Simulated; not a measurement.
**AgSbTe2: a single-point run**

Aim: a sound single-point run of AgSbTe2. The structure is shown as the input types it.

Program: an electronic-structure code. Level of theory: density functional or hybrid calculation with the settings of its input, plane waves (as first typed). These are calculated values, not measurements.

3 further runs of the same task are left out: 3 that didn't finish.

## 1. The structure to begin with

The structure is tetragonal, space group P4/mmm (No. 123). Conventional cell: a = 4.257 Å, b = 4.257 Å, c = 6.241 Å, α = 90.00°, β = 90.00°, γ = 90.00°. Ag (site symmetry 4/mmm) is surrounded by 6 Te at 3.01 to 3.12 Å. Sb (site symmetry 4/mmm) is surrounded by 6 Te at 3.01 to 3.12 Å. Around Te (site symmetry 4/mmm) lie 4 Ag at 3.01 Å and 2 Sb at 3.12 Å. Around Te (site symmetry 4/mmm) lie 4 Sb at 3.01 Å and 2 Ag at 3.12 Å.

Structure file:

```
CELL_PARAMETERS angstrom
4.25688 0.00000 0.00000
0.00000 4.25688 0.00000
0.00000 0.00000 6.24134
ATOMIC_POSITIONS crystal
Ag 0.50000 0.50000 0.00000
Sb 0.00000 0.00000 0.50000
Te 0.00000 0.00000 0.00000
Te 0.50000 0.50000 0.50000
```

## 2. The calculation

File input.yaml:

```yaml
crystal:
  lattice:
    - [4.256884375, 0.0, 0.0]
    - [0.0, 4.256884375, 0.0]
    - [0.0, 0.0, 6.2413436484]
  atoms:
    - { symbol: Ag, position: [0.5, 0.5, 0.0] }
    - { symbol: Sb, position: [0.0, 0.0, 0.5] }
    - { symbol: Te, position: [0.0, 0.0, 0.0] }
    - { symbol: Te, position: [0.5, 0.5, 0.5] }
kpoints:
  mp_grid: { grid: [4, 4, 4] }
hamiltonian:
  xc: r2scan
scf:
  occupations: { method: fermi_dirac, width: 0.02 }
  n_extra_bands: 5
  max_iter: 54
output:
  forces: true
  stress: true
  eigenvalues: true
basis:
  ecutrho_ratio: 1
```

Command:

```sh
$ dft run input.yaml --threads 4 --pin off --max-ram 3686MiB --backend cpu --events-out ev --progress --plain --runs-dir out
```

Q: Will this input give a usable result? If not, why, and what should change?

This run ends as converged, with warnings (cutoff below recommended). Its log warns: «basis.ecutrho_ratio = 1 (ecutrho = 500 eV) is below the records' recommended 2000 eV»

In the input, basis.ecutrho_ratio is 1. The density grid can't hold the products of the orbitals.

To check: delete basis.ecutrho_ratio (the default then holds).

Timing: of two timed runs behind this (inputs of 4 atoms), the shorter took 3.4 s of wall time and the longer 4.2 s, on 4 threads of Arm Neoverse V1. Of these: r2SCAN single point, 4.2 s. The hosts were shared, and the program was a development build.
